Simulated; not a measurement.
## Structures of TiSi: which is lowest?

Plane-wave DFT with scalar-relativistic PAW potentials, cutoff 420 eV, Γ-centred meshes chosen by cell and gap, Gaussian smearing with energies taken to zero width. Every cell was relaxed (cell and atoms) in a run of its own, within the symmetry of its start. Functional: PBEsol.

Relaxed structures (starts from databases or built by putting these elements on another compound's sites):
A. Fm-3m, 2 atoms in the computed cell, a = 5.037 Å; sites (symmetry × multiplicity) Ti m-3m × 4, Si m-3m × 4; start: built
B. Cmmm, 2 atoms in the computed cell, a = 3.606 Å, b = 4.132 Å, c = 3.793 Å; sites (symmetry × multiplicity) Ti mmm × 2, Si mmm × 2; start: database
C. Pnma, 8 atoms in the computed cell, a = 6.452 Å, b = 3.622 Å, c = 4.964 Å; sites (symmetry × multiplicity) Ti .m. × 4, Si .m. × 4; start: database

Task: Rank them by energy. Could pressure change the order?

Result:
| structure | group | E − E(lowest) (meV/atom) | V (Å³/atom) | gap on mesh (eV) |
| --- | --- | --- | --- | --- |
| C | Pnma | 0.0 | 14.50 | 0.00 |
| B | Cmmm | 232 | 14.13 | 0.00 |
| A | Fm-3m | 365 | 15.97 | 0.00 |

C is lowest, 232 meV/atom under B. The two lowest differ in volume by under 3 %, too little for a first-order estimate of what pressure does to that pair (other pairs aren't weighed here); with rigid cells even 3 % in favour of the higher one would need about 85 GPa. Other structures may lie lower than all of these, and vibrations aren't counted.

Time and hardware: 3 timed runs behind this (PBEsol cell relaxation; inputs of 2 to 8 atoms) took 5.4 s to 3.5 min of wall time each, on 1 to 2 threads of various Intel Xeon processors. Launch command of the longest: `dft run input.yaml --threads 1 --pin off --max-ram 2560MiB --backend cpu --events-out ev --progress --plain --runs-dir out`. The hosts were shared, and the program was a development build.
